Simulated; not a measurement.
# How the vibrations of ScAl change with volume

The calculation used an electronic-structure code, DFT LDA, scalar-relativistic, plane waves, PAW. Cutoff 420 eV, 12×12×12 k-points (Γ-centred), Fermi-Dirac smearing of 0.15 eV. No spin polarisation. Phonons by linear response, acoustic sum rule imposed.

Relaxed structure:
```
CELL_PARAMETERS angstrom
3.31038 0.00000 0.00000
0.00000 3.31038 0.00000
0.00000 0.00000 3.31038
ATOMIC_POSITIONS crystal
Sc 0.50000 0.50000 0.50000
Al 0.00000 0.00000 0.00000
```

In a metal, frequencies depend on the k mesh and the smearing, soft modes most.

Cells at 0.98 and 1.02 times the equilibrium volume were relaxed in shape and atoms as far as symmetry leaves them free; γ = −d ln ν / d ln V, modes matched by rank.

Q: Give the optical frequencies at Γ (cm⁻¹) at the three volumes and the mode Grüneisen parameters.

A:
```tsv
0.98 V	V	1.02 V	γ	degeneracy
305	295	286	1.61	3
```

Q: What pressures hold the two strained cells, and what bulk modulus follows?

A: 1.80 GPa at 0.98 V and -1.63 GPa at 1.02 V, so B = −dP/d ln V ≈ 86 GPa.

Wall times, where recorded: LDA single point (2 runs, 2 atoms), 2.6 to 3.4 s each; LDA cell relaxation (2 atoms), 7.9 s; LDA phonon run (3 runs), 16 to 25 s each. They ran on one thread of various AMD EPYC and Intel Xeon processors. This isn't a like-for-like benchmark. The hosts were shared, and the program was a development build.
